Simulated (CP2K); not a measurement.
Runs of CP2K 2026.2 on SiC (Moissanite 3C). The structure is cubic, space group F-43m (No. 216). Conventional cell: a = 4.358 Å, b = 4.358 Å, c = 4.358 Å, α = 90.00°, β = 90.00°, γ = 90.00°. Si (site symmetry -43m) has 4 C at 1.89 Å as nearest neighbours. C (site symmetry -43m) has 4 Si at 1.89 Å as nearest neighbours. 

```csv
level,cutoff of the non-local correlation (Ry),gap on the mesh (eV),pressure (GPa)
r2SCAN,-,1.88,(b)
BLYP,-,1.88,6.0
PBEsol,-,1.41,1.7
LDA,-,1.41,(a)
HLE16,-,2.26,-37.7
BEEF-vdW,300,1.81,-0.4
```

Alike in all rows: task band structure; potentials or basis POTENTIAL_UZH Si GTH-PBE-q4, C GTH-PBE-q4; TZVP-MOLOPT-PBE-GTH basis; no spin polarisation; cell as given; k mesh 10 × 10 × 10; smearing fermi-dirac 0.05 eV.

Task: Estimate the missing entries.

Result: (a) 1.8; (b) 0.5.

Caveats: the potentials were made for another functional, which shifts forces and pressure; the basis of atomic orbitals isn't converged, which shifts pressures, moduli and gaps; the potentials were made for a functional far from this one (some runs); the cell as given lies far from equilibrium (some runs).

Runs at the PBE level aren't shown here.

Wall times with 2 atoms in the input: LDA band structure, 44 s; PBEsol band structure, 45 s; BLYP band structure, 46 s; HLE16 band structure, 51 s; BEEF-vdW band structure, 78 s; r2SCAN band structure, 87 s. They ran on one thread of Arm Neoverse V2. This isn't a like-for-like benchmark. The hosts were shared, so the times are rough.
